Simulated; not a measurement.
**Ta2C under changes of volume**

One of the cells (13.774 Å³/atom); the others are scaled copies at fixed shape and fractional positions:

```
Ta C
1.0
     3.10590    0.00000    0.00000
    -1.55295    2.68979    0.00000
     0.00000    0.00000    4.94640
Ta C
2 1
Direct
  0.66667 0.33333 0.74799
  0.33333 0.66667 0.25201
  0.00000 0.00000 0.00000
```

- Program: an electronic-structure code
- Functional: LDA
- Potentials or basis: all-electron LAPW, scalar-relativistic
- Cutoff: 316 eV (chosen from the basis error)
- Basis error allowed: 0.002 eV/atom
- k mesh: 10 × 10 × 6
- Occupations: fermi-dirac, width 0.05 eV
- Spin: no spin polarisation

| volume (Å³/atom) | energy over the lowest point (meV/atom) | pressure (GPa) | largest force (eV/Å) |
| --- | --- | --- | --- |
| 12.948 | ? | ? | ? |
| 13.223 | 0.41 | 3.4 | 0.234 |
| 13.499 | 0.00 | -2.8 | 0.040 |
| 13.774 | 9.67 | -8.4 | 0.138 |
| 14.050 | 28.52 | -13.4 | 0.303 |
| 14.325 | 55.57 | -17.9 | 0.455 |
| 14.601 | 90.01 | -22.0 | 0.596 |

Q: What does the run at 12.948 Å³/atom give?

A: Energy over the lowest point 12.08 meV/atom; pressure 10.3 GPa; largest force 0.445 eV/Å.

Worked out: A Birch-Murnaghan fit of order 3 (a polynomial in V^(-2/3)) to the other rows has its minimum at 13.37 Å³/atom with B0 = V·E''(V) = 301 GPa and B' = 4.2 at fixed shape and positions, which overstates the stiffness. It gives 12.12 meV/atom at 12.948 Å³/atom, against the run's 12.08, and -dE/dV = 10.3 GPa, against 10.3.

Energies are extrapolated to zero smearing.

Cost: 7 timed runs behind this (LDA single point; inputs of 3 atoms) needed 25 to 27 s of wall time each (median 26 s), on 2 threads of Arm Neoverse V2. Launch command: `dft run input.yaml --threads 2 --pin off --max-ram 8192MiB --backend cpu --events-out ev --progress --plain --runs-dir out`. The hosts were shared, and the program was a development build.
